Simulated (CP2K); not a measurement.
**SnS in CP2K: the effect of pseudo set**

The system is SnS.

```xyz
2
Lattice="4.1012 0.0000 0.0000 2.0506 3.5518 0.0000 2.0506 1.1839 3.3486" Properties=species:S:1:pos:R:3 pbc="T T T"
Sn    4.1012    2.3678    1.6743
S     0.0000    0.0000    0.0000
```

Measurements of this composition are mostly on another form, of space group No. 62.

Alike in all runs:

- Program: CP2K 2026.2
- Task: single point
- Functional: PBE
- Density cutoff: 6123 eV
- k mesh: 8 × 8 × 8
- Occupations: fermi-dirac, width 0.05 eV
- Spin: no spin polarisation

```csv
pseudo set,gap on the mesh (eV),pressure (GPa)
PBE,0.62,2.2
PADE,0.55,-1.5
BLYP,0.63,2.3
SCAN,0.54,-1.8
PBE0,?,?
```

Problem. What does the run with pseudo set PBE0 give?

Solution. gap on the mesh 0.63 eV; pressure 1.4 GPa.

Caveats: spin-orbit coupling is left out, which moves the levels of the heavy elements; the basis of atomic orbitals isn't converged, which shifts pressures, moduli and gaps; the potentials were made for another functional, which shifts forces and pressure (some runs).

A k mesh can miss the band edges.

Cost: 3 timed runs behind this (PBE single point; inputs of 2 atoms) needed 20 s of wall time each, on one thread of Arm Neoverse V1. Launch command: `OMP_NUM_THREADS=1 cp2k.psmp -i sns_scf.inp -o sns_scf.out`. The hosts were shared, so the times are rough.
